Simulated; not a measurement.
Varying the input for SrH3Pd

All trials start from this input:

```yaml
crystal:
  lattice:
    - [3.82819304, 0.0, 0.0]
    - [0.0, 3.82819304, 0.0]
    - [0.0, 0.0, 3.82819304]
  atoms:
    - { symbol: Sr, position: [0.5, 0.5, 0.5] }
    - { symbol: H, position: [0.5, 0.0, 0.0] }
    - { symbol: H, position: [0.0, 0.5, 0.0] }
    - { symbol: H, position: [0.0, 0.0, 0.5] }
    - { symbol: Pd, position: [0.0, 0.0, 0.0] }
basis:
  ecutwfc: 420
kpoints:
  mp_grid: { grid: [4, 4, 4] }
hamiltonian:
  xc: pbe
scf:
  occupations: { method: gaussian, width: 0.1 }
output:
  forces: true
  stress: true
  eigenvalues: true
```

Command:

```bash
dft run input.yaml --threads 1 --pin off --max-ram 1331MiB --backend cpu --events-out ev --progress --plain --runs-dir out
```

The run converges in 7 SCF iterations on 10 irreducible k-points: pressure 2.04 GPa, no gap.

The inputs are trials, many of them unsound on purpose. Their numbers show the effect of the settings and aren't properties of the material. Each trial's input is given as a difference from the reference's; energies are extrapolated to zero smearing where there is one, and pressure is positive in compression. Charged cells sit in a uniform background, and their pressures hang on that convention.

Trial 1 (volume scaled):

```diff
 crystal:
   lattice:
-    - [3.82819304, 0.0, 0.0]
-    - [0.0, 3.82819304, 0.0]
-    - [0.0, 0.0, 3.82819304]
+    - [3.7042750679, 0.0, 0.0]
+    - [0.0, 3.7042750679, 0.0]
+    - [0.0, 0.0, 3.7042750679]
 basis:
-  ecutwfc: 420
+  ecutwfc: 500
 hamiltonian:
-  xc: pbe
+  xc: r2scan
```

The run converges in 6 SCF iterations on 10 irreducible k-points: pressure 11.38 GPa, no gap.

Trial 2 (atoms moved):

```diff
 crystal:
   atoms:
-    - { symbol: Sr, position: [0.5, 0.5, 0.5] }
-    - { symbol: H, position: [0.5, 0.0, 0.0] }
-    - { symbol: H, position: [0.0, 0.5, 0.0] }
-    - { symbol: H, position: [0.0, 0.0, 0.5] }
-    - { symbol: Pd, position: [0.0, 0.0, 0.0] }
+    - { symbol: Sr, position: [0.4864613064, 0.5226724416, 0.5080899625] }
+    - { symbol: H, position: [0.4457308087, -0.0027616899, 0.0071283105] }
+    - { symbol: H, position: [0.0158068333, 0.4776034197, 0.0363184424] }
+    - { symbol: H, position: [-0.0136420249, -0.0043164228, 0.5102962885] }
+    - { symbol: Pd, position: [-0.0305853667, -0.0078613543, 0.027991412] }
+total_charge: -1
 basis:
-  ecutwfc: 420
+  ecutwfc: "8 Ha"
 kpoints:
-  mp_grid: { grid: [4, 4, 4] }
+  mp_grid: { grid: [1, 1, 1], shift: [0, 0, 0.5] }
 hamiltonian:
+  hubbard: { sites: [{ species: Pd, l: d, u: 6.5, j: 0.66 }] }
+  dispersion: d3bj
```

The run converges in 16 SCF iterations on 1 irreducible k-point: pressure -1.60 GPa (with the neutralising background of the charged cell) (unreliable at so low a cutoff), largest force 4.027 eV/Å (unreliable too). It warns that the cutoff lies under the recommended one, 420 eV for these potentials. Under a U the state reached may not be the lowest.

Trial 3 (volume scaled):

```diff
 crystal:
   lattice:
-    - [3.82819304, 0.0, 0.0]
-    - [0.0, 3.82819304, 0.0]
-    - [0.0, 0.0, 3.82819304]
+    - [3.6489377966, 0.0, 0.0]
+    - [0.0, 3.6489377966, 0.0]
+    - [0.0, 0.0, 3.6489377966]
```

The run converges in 6 SCF iterations on 10 irreducible k-points: energy 90.2 meV per atom above the reference, pressure 19.18 GPa, no gap.

Trial 4 (volume scaled):

```diff
 crystal:
   lattice:
-    - [3.82819304, 0.0, 0.0]
-    - [0.0, 3.82819304, 0.0]
-    - [0.0, 0.0, 3.82819304]
+    - [3.4996527086, 0.0, 0.0]
+    - [0.0, 3.4996527086, 0.0]
+    - [0.0, 0.0, 3.4996527086]
 hamiltonian:
-  xc: pbe
+  xc: pw92
+  dispersion: d3bj
```

The run converges in 7 SCF iterations on 10 irreducible k-points: pressure 28.63 GPa, no gap. It warns that the dispersion damping is borrowed from another functional.

Trial 5:

```diff
 basis:
-  ecutwfc: 420
+  ecutwfc: 210
 hamiltonian:
-  xc: pbe
+  xc: lda
 scf:
-  occupations: { method: gaussian, width: 0.1 }
+  occupations: { method: cold, width: 0.003 }
+  n_extra_bands: 5
 output:
+  dos: { method: smearing }
+accuracy: low
```

The run converges in 6 SCF iterations on 10 irreducible k-points: pressure -6.95 GPa (unreliable at so low a cutoff), no gap. It warns that the cutoff lies under the recommended one, 420 eV for these potentials.

Trial 6 (volume scaled):

```diff
 crystal:
   lattice:
-    - [3.82819304, 0.0, 0.0]
-    - [0.0, 3.82819304, 0.0]
-    - [0.0, 0.0, 3.82819304]
+    - [4.3028540049, 0.0, 0.0]
+    - [0.0, 4.3028540049, 0.0]
+    - [0.0, 0.0, 4.3028540049]
 hamiltonian:
+  hubbard: { sites: [{ species: Pd, l: d, u_eff: 4.8 }], projectors: atomic }
 scf:
+  max_iter: 100
```

The run converges in 10 SCF iterations on 10 irreducible k-points: pressure -13.14 GPa, no gap. It warns that the count of filled bands differs between k-points.

Trial 7:

```diff
 hamiltonian:
-  xc: pbe
+  xc: pw92
 scf:
+  convergence: { dr2_threshold: "1e-6 eV" }
```

The run converges in 7 SCF iterations on 10 irreducible k-points: pressure -4.11 GPa, no gap. It warns that the SCF threshold is loose for the forces; that the SCF threshold is loose for the stress.

Trial 8:

```diff
 crystal:
   atoms:
-    - { symbol: H, position: [0.0, 0.5, 0.0] }
+    - { symbol: H, position: [0.0, 0.5] }
 scf:
+  max_iter: 67
 output:
+  dos: {}
```

The program refuses the input:

```text
Error: YAML parse error: error: line 9 column 20: invalid length 2, expected an array of length 3
```

Next try, with these keys changed back:

```diff
 crystal:
   atoms:
-    - { symbol: H, position: [0.0, 0.5] }
+    - { symbol: H, position: [0.0, 0.5, 0.0] }
```

The run converges in 7 SCF iterations on 10 irreducible k-points: the reference's energy to 0.01 meV per atom, pressure 2.04 GPa, no gap.

Wall-clock times with 5 atoms in the input, where recorded: LDA+D3(BJ) single point, 2.7 s; LDA single point (2 runs), 2.9 to 3 s each; PBE single point (3 runs), 2.7 to 4.2 s each; PBE+D3(BJ)+U single point, 4.8 s; PBE+U single point, 5.3 s; r2SCAN single point, 6.4 s. They ran on one thread (processor not recorded). This isn't a like-for-like benchmark. The program was a development build.
